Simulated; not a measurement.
Runs of the program on Na. It takes space group Im-3m (No. 229, cubic). The conventional cell has a = 4.282 Å, b = 4.282 Å, c = 4.282 Å, α = 90.00°, β = 90.00°, γ = 90.00°. Around Na (site symmetry m-3m) lie 8 Na at 3.71 Å.

| level | cutoff (eV) | gap on the mesh (eV) | pressure (GPa) | relaxed volume (Å³/atom) |
| --- | --- | --- | --- | --- |
| r2SCAN | 500 | none | 0.0 | 37.54 |
| BLYP | 420 | none | 0.0 | (a) |
| PBEsol | 420 | none | 0.0 | 36.23 |
| revPBE | 420 | none | 0.0 | 39.26 |
| LDA | 420 | none | 0.0 | 33.30 |
| RPBE | 420 | none | 0.0 | 39.26 |

Alike in all rows: task relaxation of cell and atoms; potentials or basis built-in PAW; no spin polarisation; cell relaxed; k mesh 9 × 9 × 9; smearing fermi-dirac 0.05 eV.

Task: Fill in the values left out.

Result: (a) 37.00.

Caveats: the plane-wave basis is chosen anew once the cell has moved, so the energies of steps on either side of that aren't comparable; the PAW data sets come from PBE, with cores solved anew for the run's functional, which leaves a small shift of forces and pressure; the volume moved by over 15 % (some runs).

A gap of «none» marks a metal or a gap under the smearing width.

Runs at the PBE level aren't shown here.

Wall times: revPBE cell relaxation, 1.8 s; RPBE cell relaxation, 1.9 s; BLYP cell relaxation, 3.4 s; LDA cell relaxation, 3.6 s; PBEsol cell relaxation, 3.8 s; r2SCAN cell relaxation, 8.6 s. They ran on 2 threads of Arm Neoverse N1. This isn't a like-for-like benchmark. The hosts were shared, so the times are rough. The program was a development build.
